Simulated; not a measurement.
# Relaxation: HoGa$_{3}$

Launch command:

```bash
dft run input.yaml --threads 2 --pin off --max-ram 4096MiB --backend cpu --events-out ev --progress --plain --runs-dir out
```

Input:

```yaml
crystal:
  lattice:
    - [4.22420092, 0.0, 4.22420092]
    - [0.0, 4.22420092, 0.0]
    - [4.22420092, 0.0, -4.22420092]
  atoms:
    - { symbol: Ho, position: [0.0, 0.0, 0.0], spin: 4.0 }
    - { symbol: Ho, position: [0.5, 0.0, 0.5], spin: -4.0 }
    - { symbol: Ga, position: [0.25, 0.5, 0.75], spin: 0.0 }
    - { symbol: Ga, position: [0.75, 0.5, 0.25], spin: 0.0 }
    - { symbol: Ga, position: [0.0, 0.0, 0.5], spin: 0.0 }
    - { symbol: Ga, position: [0.5, 0.0, 0.0], spin: 0.0 }
    - { symbol: Ga, position: [0.25, 0.5, 0.25], spin: 0.0 }
    - { symbol: Ga, position: [0.75, 0.5, 0.75], spin: 0.0 }
  symmetry: { detect: false, time_reversal: true }
kpoints:
  mp_grid: { grid: [4, 6, 4], shift: [0, 0, 0] }
magnetization:
  spin_polarized: true
scf:
  occupations: { method: fermi_dirac, width: 0.0242 }
  lower_state_search: "off"
hamiltonian:
  pseudopotentials: { kind: paw }
  xc: r2scan
basis:
  ecutwfc: 500
  fft_grid_basis: typed
relax:
  max_steps: 80
  cell: { p_target: 0.0 }
  f_tol: 0.03
output:
  forces: true
  stress: true
  eigenvalues: true
  bader: true
  populations: true
  elf: true
  write_potential: true
  volumetric_format: npy
  dos:
    e_range: [-12, 8]
    de: 0.05
    projected: { site_lists: { Ga: [Ga], Ho: [Ho] } }
  write_density: true
checkpoint:
  read: saved_state
```

Origin of the cell: a database entry, scaled a little.

The saved state is a converged single point of the same cell.

The program first moved the atoms by about 0.01 Å at random, to leave a saddle point that the symmetry would hold.

Output (shortened):

```
Ho: projections on atomic orbitals take those of the free atom [Kr 4d10] 4f11 5s2 5p6 5d0 6s2, of charge +0.00 (hamiltonian.pseudopotentials.projection_atoms); the dataset's partial waves lea […]
the start keeps a symmetry that the run doesn't impose, so 8 atoms are moved at random by 1.00e-2 Å, to let the relaxation leave a saddle point. relax.escape_saddle: false keeps them in place
Pseudopotentials: kind: paw
Pseudopotential: Ho, paw, valence charge 21, recommended cutoff 500 eV (meta_gga), Ho.paw
Pseudopotential: Ga, paw, valence charge 13, recommended cutoff 500 eV (meta_gga), Ga.paw
Functional definition: r2SCAN
  exchange = r2scan_x(k0 = k0, k1 = k1, a1 = a1)
  correlation = r2scan_c
Crystal: 8 atoms, lattice volume = 150.752 Å³
Basis set: ecut = 500 eV, 3859 PW (Γ), exchange–correlation on 180×128×180 points (64 copies of the dense FFT grid, shifted against one another)
Bands: 77, of which v1, the nominal top of the filled ones, is band 60 counted from 1 (59 counted from 0)
[… 10 lines left out …]
Starting moments: Σ|m| = 8 μB on 2 of 8 sites; this step starts from the density that it was given
Functional: x = r2scan, c = r2scan; τ floored in thin density (d = 2e-4 eV/Å³)
SCF iter   1: F=-45409.774708 eV  HF=-45408.974647 eV  Δρ=6.76e-3  dr2=3.36e-2  dr2_τ=3.06e-3  dr2_m=3.60e-2  M=-0.002 μB ∫|m|=8.277 μB
SCF iter   2: F=-45409.849977 eV  HF=-45409.770197 eV  Δρ=2.99e-3  dr2=8.77e-3  dr2_τ=1.97e-3  dr2_m=5.04e-4  M=-0.001 μB ∫|m|=8.227 μB  defer=5  κ⁻¹=1.0e0(r=1)
SCF iter   3: F=-45409.853354 eV  HF=-45409.829282 eV  Δρ=1.79e-3  dr2=5.32e-3  dr2_τ=6.34e-4  dr2_m=1.47e-4  M=-0.001 μB ∫|m|=8.232 μB  defer=1  κ⁻¹=1.1e-1(r=2)
SCF iter   4: F=-45409.857162 eV  HF=-45409.855239 eV  Δρ=5.12e-4  dr2=2.20e-4  dr2_τ=2.08e-5  dr2_m=2.52e-4  M=-0.001 μB ∫|m|=8.217 μB  defer=1  κ⁻¹=4.9e-3(r=3)
[… 33 lines left out …]
SCF iter  38: F=-45409.858771 eV  HF=-45409.858771 eV  Δρ=1.90e-6  dr2=1.93e-9  dr2_τ=6.64e-11  dr2_m=2.24e-10  M=-0.000 μB ∫|m|=8.215 μB  κ⁻¹=1.3e-3(r=8)
SCF iter  39: F=-45409.858770 eV  HF=-45409.858770 eV  Δρ=1.89e-6  dr2=1.91e-9  dr2_τ=6.56e-11  dr2_m=2.23e-10  M=-0.000 μB ∫|m|=8.215 μB  κ⁻¹=2.6e-3(r=8)
SCF iter  40: F=-45409.858764 eV  HF=-45409.858764 eV  Δρ=1.84e-6  dr2=1.88e-9  dr2_τ=6.23e-11  dr2_m=2.21e-10  M=-0.000 μB ∫|m|=8.215 μB  κ⁻¹=4.1e-4(r=8)
SCF iter  41: F=-45409.858759 eV  HF=-45409.858759 eV  Δρ=1.81e-6  dr2=1.82e-9  dr2_τ=5.97e-11  dr2_m=2.10e-10  M=-0.000 μB ∫|m|=8.215 μB
relax step   1: F+E_penalty+E_count = -45409.856747 eV  Δ(F+E_penalty+E_count) = +0.000e0 eV  max|allowed force component| = 1.430e-1 eV/Å  Δτ_max = 0.0000 Å  P = -0.252 GPa  Ω = 150.752 Å³ […]
relax step   2: F+E_penalty+E_count = -45409.853016 eV  Δ(F+E_penalty+E_count) = +3.732e-3 eV  max|allowed force component| = 3.014e-1 eV/Å  Δτ_max = 0.0453 Å  P = +0.237 GPa  Ω = 149.792 Å³ […]
Error: did not converge after 100 iterations: onsite_residual = 9.39e-9 (threshold 8.00e-11), under the density mixer `broyden`, which `scf.mixing.algorithm: auto` chose by the deck's other k […]
Step failed. What follows is not a result of the run: it is the report of the last solve that finished, which converged after 11 SCF iterations.
Magnetization: 0.0002 μB (60.0001 up, 59.9999 down)
Absolute magnetization: 8.2024 μB (∫|ρ↑−ρ↓|, with the PAW one-centre terms)
Spin contamination: 4.0227 ħ² per cell (⟨S²⟩ above its minimum at these occupations)
Per-site moments (μB) at R_I (Å): [(3.978237, 1.217439), (-3.979320, 1.224862), (-0.000210, 1.218594), (-0.000123, 1.225217), (2.655e-5, 1.221677), (1.667e-5, 1.225954), (0.000199, 1.224383), (0.000173, 1.217439)]
Free energy (F): -45409.853016 eV
Harris-Foulkes:  -45409.853015 eV  (|F-HF|=3.51e-7)
Internal energy: -45409.848024 eV  (E = F + TS)
[… 25 lines left out …]
  atom   5  Ga    -0.033245    -0.003461     0.049339
  atom   6  Ga    -0.022909    -0.007396    -0.006352
  atom   7  Ga    -0.042835     0.031835     0.008104
  atom   8  Ga    -0.040577     0.063770     0.000441
  max |Σ_I F_I| component: 2.75e-4 eV/Å
--- Stress (GPa, compression-positive) ---
        0.243255      -0.008969       0.000925
       -0.010563       0.057056       0.011083
       -0.006176       0.012762       0.238479
  P = ⅓ Tr σ = 0.1796 GPa (1.796 kbar)
End of that report.
```

The run did not converge.

Caveats: f shells without a U or exact exchange are poorly placed; no spin-orbit coupling, though heavy elements are present; the program displaced the start to leave a saddle point.

It ran for 980 s of wall time on 2 CPU thread(s) of a shared host, from a saved density.
